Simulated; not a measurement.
# Energy ranking of MgO structures

The calculation used an electronic-structure code, DFT PBE, scalar-relativistic, plane waves, PAW. Settings: cutoff 420 eV, Γ-centred meshes spaced at most about 0.3 Å⁻¹, and about 0.25 Å⁻¹ or finer for metals (2π included), Gaussian smearing. No spin polarisation.

Formation energies are uncorrected and refer to the elements' standard structures at the same level (O₂ as a molecule).

All energies are static (0 K, no zero-point motion). Only the structures computed here compete, so a lower one can exist. No dispersion correction is applied, so the spacing and binding between layers, chains or molecules are poorly described (Cmcm, P4/mmm at 20.3 Å³/atom, P4/mmm at 50.6 Å³/atom), and this can change margins and order among such cells. Kohn–Sham gaps at this level usually fall short of measured ones. The zero gap of P-6m2 at 12.0 Å³/atom may come from the functional, which often closes small gaps.

Invented guesses and database cells were relaxed alike, and ends that match in structure were merged. ΔE counts from the first row. Coordination counts O atoms around Mg (those within 1.25 times the shortest such distance or 1.15 times the sum of covalent radii; a plus sign parts nearer from farther groups; a slash parts the counts of unlike sites). The ends were matched against large subsets of the Crystallography Open Database and the Materials Project, so a missing match doesn't prove that a structure is unreported.

```csv
#,reached from,type and space group,atoms,Å³/atom,coordination,ΔE (meV/atom),gap on mesh (eV),in databases,checks
1,a Materials Project cell,"rock salt, Fm-3m (No. 225)",2,9.6,Mg 6,0,4.46,"Materials Project, matches COD",no imaginary mode on a 4×4×4 q mesh
2,a Materials Project cell,P6_3/mmc (No. 194),4,11.4,Mg 5,35,3.28,Materials Project,no imaginary mode on a 2×2×2 q mesh
3,a Materials Project cell,R-3m (No. 166),16,9.7,Mg 6,60,3.88,Materials Project,-
4,a Materials Project cell,"wurtzite, P6_3mc (No. 186)",4,12.2,Mg 4,68,3.41,Materials Project,-
5,"6-connected net, two elements alternating",P6_3/mmc (No. 194),8,9.7,Mg 6,76,4.17,no match,no imaginary mode on a 3×3×1 q mesh
6,a Materials Project cell,P6_3mc (No. 186),8,12.2,Mg 4,86,3.46,Materials Project,-
7,AlBi type (F-43m),"zinc blende, F-43m (No. 216)",2,12.3,Mg 4,101,3.48,no match,no imaginary mode on a 4×4×4 q mesh
8,"a relaxed cell, shaken at random and relaxed again","nickel arsenide, P6_3/mmc (No. 194)",4,9.8,Mg 6,149,4.13,no match,-
9,ZrSi type (Cmcm),Cmcm (No. 63),4,12.2,Mg 5,209,2.98,no match,-
10,"4-connected net, two elements alternating",P6_222 (No. 180),6,10.9,Mg 4,215,3.02,no match,-
11,"4-connected net, two elements alternating",Pmmm (No. 47),6,12.5,Mg 4,314,1.28,no match,-
12,a Materials Project cell,"tungsten carbide, P-6m2 (No. 187)",2,10.0,Mg 6,338,3.02,Materials Project,-
13,random cell,P4/mmm (No. 123),2,20.3,Mg 4,399,2.28,no match,-
14,"3-connected net, two elements alternating",P4_132 (No. 213),8,19.6,Mg 3,508,1.75,no match,-
15,"4-connected net, two elements spread over the vertices, changed on relaxing",Cmm2 (No. 35),6,14.4,Mg 1+2/5,646,1.35,no match,-
16,close-packed anion layers stacked AAB,P-6m2 (No. 187),6,12.0,Mg 1+3/6,668,0.00,no match,-
17,random cell,"caesium chloride, Pm-3m (No. 221)",2,9.4,Mg 8,751,2.27,no match,-
18,random cell,P4/mmm (No. 123),2,50.6,Mg 2,1299,2.37,no match,-
```

The lowest: Space group Fm-3m (No. 225), cubic, a = 4.253 Å. Mg is surrounded by 6 O at 2.13 Å; O has 6 Mg at 2.13 Å. Its energy over the elements is −2.685 eV/atom. It is a structure that the Crystallography Open Database (COD) lists.

Space group Fm-3m (No. 225). a = 4.253 Å, b = 4.253 Å, c = 4.253 Å, α = 90.00°, β = 90.00°, γ = 90.00°
| atom | site | symmetry | x | y | z |
| --- | --- | --- | --- | --- | --- |
| Mg | 4a | m-3m | 0.0000 | 0.0000 | 0.0000 |
| O | 4b | m-3m | 0.5000 | 0.0000 | 0.0000 |

The second: Space group P6_3/mmc (No. 194), hexagonal, a = 3.521 Å, c = 4.238 Å. Mg has 5 O at 2.03–2.12 Å; around O lie 5 Mg at 2.03–2.12 Å. Counting O atoms around Mg, the first has Mg 6 and the second has Mg 5. Shaken at random and relaxed again, row 1 came back. Shaken at random and relaxed again, row 17 falls into row 8, 0.60 eV/atom lower, so it is a saddle point or a shallow minimum. Shaken at random and relaxed again, row 2 came back. Shaken at random and relaxed again, row 7 came back. Cells without such a test can be saddle points.

```cif
data_structure
_symmetry_space_group_name_H-M 'P6_3/mmc'
_symmetry_Int_Tables_number 194
_cell_length_a 3.5206
_cell_length_b 3.5206
_cell_length_c 4.2381
_cell_angle_alpha 90.000
_cell_angle_beta 90.000
_cell_angle_gamma 120.000
_cell_volume 45.49
loop_
_atom_site_label
_atom_site_type_symbol
_atom_site_symmetry_multiplicity
_atom_site_Wyckoff_symbol
_atom_site_fract_x
_atom_site_fract_y
_atom_site_fract_z
_atom_site_occupancy
Mg1 Mg 2 c 0.66667 0.33333 0.75000 1
O1 O 2 d 0.66667 0.33333 0.25000 1
```

Some candidate types were left out of the draw beforehand, so a known form may be missing.
